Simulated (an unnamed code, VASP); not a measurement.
**BAs: VASP beside the unnamed code**

Wanted: the spread between two codes on one cell, functional and k mesh. The cell is taken from a series of runs on this material, whose earlier steps may have relaxed, scaled, displaced or heated it; both programs get it as it stands.

Calculated with the unnamed code; plane waves, with VASP 6.6.1 beside it; LDA.

## 1. The structure

It takes space group I-4m2 (No. 119, tetragonal). The conventional cell has a = 3.245 Å, b = 3.245 Å, c = 4.805 Å, α = 90.00°, β = 90.00°, γ = 90.00°. B has 4 As at 2.02 Å nearest. Nearest to As lie 4 B at 2.02 Å. Farther neighbours are not listed.

Coordinates:

```cif
data_structure
_symmetry_space_group_name_H-M 'I-4m2'
_symmetry_Int_Tables_number 119
_cell_length_a 3.2454
_cell_length_b 3.2454
_cell_length_c 4.8055
_cell_angle_alpha 90.000
_cell_angle_beta 90.000
_cell_angle_gamma 90.000
_cell_volume 50.61
loop_
_atom_site_label
_atom_site_type_symbol
_atom_site_symmetry_multiplicity
_atom_site_Wyckoff_symbol
_atom_site_fract_x
_atom_site_fract_y
_atom_site_fract_z
_atom_site_occupancy
B1 B 2 a 0.00000 0.00000 0.00000 1
As1 As 2 c 0.00000 0.50000 0.25000 1
```

## 2. The unnamed code: zone-centre phonons, LDA

The unnamed code runs on its PAW soft_1 files.

Second derivatives magnify differences that forces hide, and they need a tight electronic threshold.

The input, input.yaml:

```yaml
crystal:
  lattice:
    - [0.0, 2.2948560157, 2.4027317224]
    - [2.2948560157, 0.0, 2.4027317224]
    - [2.2948560157, 2.2948560157, 0.0]
  atoms:
    - { symbol: B, position: [0.0, 0.0, 0.0] }
    - { symbol: As, position: [0.75, 0.75, 0.75] }
kpoints:
  mp_grid: { grid: [12, 12, 12] }
hamiltonian:
  xc: lda
  pseudopotentials: { kind: paw, paw: { folder: soft_1 }, xc_functional: pbe }
scf:
  occupations: { method: fixed }
output:
  eigenvalues: true
phonons:
  method: dfpt
  dielectric: true
  rigid_motions: translations
```

Command:

```console
$ dft run input.yaml --threads 4 --pin off --max-ram 10240MiB --backend cpu --events-out ev --progress --plain --runs-dir out
```

Numbers of over 12 decimals in the logs are rounded to 6 here.

The log of the run:

```text
Engine: dft, x86_64-unknown-linux-gnu
Pseudopotentials: kind: paw
Pseudopotential: B, paw, valence charge 3, recommended cutoff 420 eV (normal), soft_1/B.paw
Pseudopotential: As, paw, valence charge 15, recommended cutoff 420 eV (normal), soft_1/As.paw
Functional definition: SPW92
  exchange = slater_x
  correlation = pw_c
Crystal: 2 atoms, lattice volume = 25.307 Å³
Basis set: ecut = 420 eV, 517 PW (Γ), exchange–correlation on 48×48×48 points (8 copies of the dense FFT grid, shifted against one another)
Bands: 13, of which v1, the nominal top of the filled ones, is band 9 counted from 1 (8 counted from 0)
Symmetry: 8 space group operations
k-points: 868 of 1728 (irreducible under 1 space group operation, time reversal used)
Non-local potential: B, projectors of the file, l = 0: 2, l = 1: 2, l = 2: 1
Non-local potential: As, projectors of the file, l = 0: 2, l = 1: 2, l = 2: 3, l = 3: 1
PAW form: soft (Blöchl's): semilocal exchange-correlation on the pseudo side does not see the compensation charge
PAW frozen core: B, regenerated for the run's functional, and the local potential with it (the file was generated under x = pbe(κ = 0.804, μ = 0.219515), c = pbe(β = 0.066725))
PAW frozen core: As, regenerated for the run's functional, and the local potential with it (the file was generated under x = pbe(κ = 0.804, μ = 0.219515), c = pbe(β = 0.066725))
PAW one-centre angular grid: B, 110 points (default); XC on 64 Gauss nodes
PAW one-centre angular grid: As, 590 points (default); XC on 64 Gauss nodes
Initial density: superposition of atomic densities (chi_scale 0.1, normalization cell, long waves kept (reshape's long-wave potential 0.00 eV rms))
Initial wavefunctions: pseudopotential atomic-orbital guess
Functional: x = slater, c = lda
SCF iter   1: F=—  HF=-4924.278959 eV  |F-HF|=—  |Δ(HF+E_count)|=         —  Δρ=8.53e-2  dr2=2.34e0  ethr=3.10e-3  ⟨swp⟩=4.4  Hψ=57758  notcnv=0  defer=1319
preconditioner: auto → none  [insulator: Δε(μ)=1.488 eV  Ē_g=13.048 eV  n_scr=8 (ndim 8)  ℏωp=20.9 eV  f_vac=0.000  ε∞_Penn≈3.6]
SCF iter   2: F=—  HF=-4923.530260 eV  |F-HF|=—  |Δ(HF+E_count)|=   7.49e-1  Δρ=2.60e-2  dr2=1.45e-1  ethr=3.10e-3  ⟨swp⟩=2.4  Hψ=24479  notcnv=0  defer=1475
SCF iter   3: F=—  HF=-4923.488056 eV  |F-HF|=—  |Δ(HF+E_count)|=   4.22e-2  Δρ=1.03e-2  dr2=1.81e-2  ethr=8.04e-4  ⟨swp⟩=2.2  Hψ=16579  notcnv=0  defer=1710
SCF iter   4: F=—  HF=-4923.483847 eV  |F-HF|=—  |Δ(HF+E_count)|=   4.21e-3  Δρ=2.87e-3  dr2=1.34e-3  ethr=1.00e-4  ⟨swp⟩=2.4  Hψ=19940  notcnv=0  defer=1722
SCF iter   5: F=—  HF=-4923.483415 eV  |F-HF|=—  |Δ(HF+E_count)|=   4.32e-4  Δρ=5.91e-4  dr2=3.20e-5  ethr=7.45e-6  ⟨swp⟩=2.1  Hψ=20363  notcnv=0  defer=1734
SCF iter   6: F=—  HF=-4923.483428 eV  |F-HF|=—  |Δ(HF+E_count)|=   1.31e-5  Δρ=5.85e-5  dr2=2.32e-7  ethr=1.78e-7  ⟨swp⟩=2.0  Hψ=20763  notcnv=0  defer=1704
SCF iter   7: F=—  HF=-4923.483429 eV  |F-HF|=—  |Δ(HF+E_count)|=   2.15e-7  Δρ=4.61e-6  dr2=3.11e-9  ethr=1.29e-9  ⟨swp⟩=2.0  Hψ=19030  notcnv=0
SCF iter   8: F=—  HF=-4923.483429 eV  |F-HF|=—  |Δ(HF+E_count)|=   4.17e-9  Δρ=5.99e-7  dr2=3.89e-11  ethr=1.00e-12  ⟨swp⟩=5.6  Hψ=75689  notcnv=0
SCF iter   9: F=-4923.483429 eV  HF=-4923.483429 eV  |F-HF|=1.82e-12  |Δ(HF+E_count)|=  7.28e-11  Δρ=3.96e-8  dr2=3.11e-13  ethr=1.00e-12  ⟨swp⟩=5.1  Hψ=46307  notcnv=0
SCF 1 converged in 9 iterations: F = -4923.483429 eV  dr2 = 3.11e-13
  greatest PAW one-centre occupation: 0.999 electrons in one spin orbital (limit 2), on the As atom at site 1 (counted from 0), in its partial waves of l = 2
NSCF: frozen V_eff on 56 k-points
DFPT response loops at Γ: preconditioner auto → none (the input reference at scf.mixing.eps_inf says where Resta's filter doesn't serve); β = 0.50; Broyden in place of MSR1
── the response to a field inside a basis, on 12×12×12 k-points: an SCF that follows is theirs, and a resumed run solves both again ──
Bands: 10, of which v1, the nominal top of the filled ones, is band 9 counted from 1 (8 counted from 0)
k-points: 468 of 1728 (irreducible under 2 space group operations, time reversal used)
Initial density: handed on by an earlier stage of this run
Initial wavefunctions: pseudopotential atomic-orbital guess (no wavefunctions were taken with the density)
Eigensolver: Dense (468 Hₖ)
SCF iter   1: F=—  HF=-4923.483476 eV  |F-HF|=—  |Δ(HF+E_count)|=         —  Δρ=1.51e-4  dr2=1.32e-6  ethr=1.00e-1
preconditioner: auto → none  [insulator: Δε(μ)=0.869 eV  Ē_g=10.035 eV  n_scr=8 (ndim 8)  ℏωp=20.9 eV  f_vac=0.000  ε∞_Penn≈5.3]
SCF iter   2: F=—  HF=-4923.483476 eV  |F-HF|=—  |Δ(HF+E_count)|=   1.79e-8  Δρ=8.07e-5  dr2=4.36e-7  ethr=7.36e-9
SCF iter   3: F=-4923.483476 eV  HF=-4923.483476 eV  |F-HF|=4.45e-8  |Δ(HF+E_count)|=   1.45e-7  Δρ=1.60e-5  dr2=3.42e-8  ethr=2.42e-9
SCF 1 converged in 3 iterations: F = -4923.483476 eV  dr2 = 3.42e-8
DFPT response loops at Γ: mixed as the last ones told, above
SCF converged after 9 iterations
Free energy (F): -4923.483429 eV
Harris-Foulkes:  -4923.483429 eV  (|F-HF|=1.82e-12)
Internal energy: -4923.483429 eV  (E = F + TS)
E sigma→0 (E₀):  -4923.483429 eV
Fermi energy:    11.761520 eV
--- Per-component energies (eV) ---
  E_band       = -206.315444
  E_kinetic    = 150.694534
  E_local      = -1895.310497  (includes V_loc(G=0)·N_el)
  E_nonlocal   = -379.918656
  E_hartree    = 1077.691084
  E_xc         = -104.268661
  E_vxc        = -114.380167  (∫ρ·V_xc dr)
  E_paw        = -2005.391183  (= ΣΔE_a)
  E_vpaw       = -122.782817  (= ΣTr[D̂ρ^β])
  E_aug_tail   = -0.000004  (compensation charges beyond the density's cutoff)
  E_ewald      = -1769.101109
  E_core_change = 2.121063  (= ΣΔE_core)
  E_smearing   = -0.000000  (= −TS)
  E_closure    = -0.000000  (closes the sum)
  Σ components = -4923.483429   (vs F -4923.483429, Δ=0.00e0)
--- Band table (eV; the first three rows and the last of 868) ---
  k-point 0: bands = [... 5 lower, -4.4817, 11.2710, 11.7615, 11.7615, 14.8653, 14.8653, 15.1585, 17.1766]
  k-point 1: bands = [... 5 lower, -4.3601, 10.4815, 11.2386, 11.5330, 15.0630, 15.1853, 15.4858, 17.7018]
  k-point 2: bands = [... 5 lower, -3.9987, 8.5206, 10.6732, 11.0632, 15.0934, 15.8602, 16.0313, 18.8605]
  k-point 867: bands = [... 5 lower, -1.3555, 2.3024, 9.3557, 9.9574, 14.5466, 16.4254, 16.6730, 20.4930]
--- Phonons (Γ-DFPT): 4 representative perturbations + reference, on 868 of 1728 k-points (Σ response iterations 12) ---
  k mesh reduced under 1 symmetry operation, with k and −k counted as one. Each operation leaves every solved perturbation unchanged. A smaller set is not considered because the run solves the response to a homogeneous field
  ASR residual: 1.124e-5 → 0.000e0 eV/Å²; symmetrization residual: 8.883e-7 eV/Å²
  ASR residual per site (eV/Å²): 1.12e-5 1.01e-5
  Γ frequencies (cm⁻¹): 0.00 0.00 0.00 730.27 730.27 731.74
  ε∞ (high-frequency dielectric tensor):
        9.290257     0.000000     0.000000
        0.000000     9.290257     0.000000
        0.000000     0.000000    10.102753
  ε⁰ (static dielectric tensor: ions relaxed, cell fixed):
        9.469359     0.000000    -0.000000
        0.000000     9.469359     0.000000
       -0.000000     0.000000    10.253036
  ε⁰ − ε∞ (ionic part):
        0.179102    -0.000000    -0.000000
       -0.000000     0.179102     0.000000
       -0.000000     0.000000     0.150283
  softest optical mode at Γ: 730.27 cm⁻¹; the repairs (sum rule, projections) moved no ω² at Γ by more than (0.65 cm⁻¹)²
  Born effective charges Z* (e; rows j = field, columns β = displacement):
    site 0:
        -0.68123    0.00000    0.00000
         0.00000   -0.68123   -0.00000
         0.00000   -0.00000   -0.62527
    site 1:
         0.68123   -0.00000    0.00000
         0.00000    0.68123    0.00000
        -0.00000    0.00000    0.62527
  Z* charge neutrality: 5.500e-4 e pre-enforcement
  solved inside a basis spanned on kpoints, on 12×12×12 k-points, its susceptibility summed on 16×16×16: ε∞ is read to err by 2.8e-2, Z* by 1.6e-2 e (field_mesh: kpoints solves on kpoints); Z* is corrected for what the basis lacks
  optical modes at Γ without the LO–TO term, one row a degenerate level:
      ω (cm⁻¹)  modes    IR ((D/Å)²/amu)
        730.27      2             2.2667
        731.74      1             0.9548
  optical modes at Γ + LO–TO along q̂ = [1.0000, 0.0000, 0.0000]:
      ω (cm⁻¹)  modes    IR ((D/Å)²/amu)
        730.27      1             1.1333
        731.74      1             0.9548
        737.28      1             1.1333
  optical modes at Γ + LO–TO along q̂ = [0.0000, 1.0000, 0.0000]:
      ω (cm⁻¹)  modes    IR ((D/Å)²/amu)
        730.27      1             1.1333
        731.74      1             0.9548
        737.28      1             1.1333
  optical modes at Γ + LO–TO along q̂ = [0.0000, 0.0000, 1.0000]:
      ω (cm⁻¹)  modes    IR ((D/Å)²/amu)
        730.27      2             2.2667
        737.16      1             0.9548
```

Elapsed: 3.2 min, on 4 threads of Intel Xeon at 2.50GHz (Skylake/Cascade Lake), shared host; peak memory 1.3 GiB.

(Continued in part 2 of 2.)

[Lines on the potential files, build, host, timing and source positions are cut from VASP's logs without a mark.]

[Logs are printed without paths, hosts, clocks, repeated set-up lines and the standing remarks that a program may print on its own settings, such as how far it seeks lower states.]

[Hosts, paths, dates, database ids (printed as entryN), source tags and the programs' standing remarks are cut or masked in the printed files.]

[VASP runs that did not converge can be left out without a line of their own.]
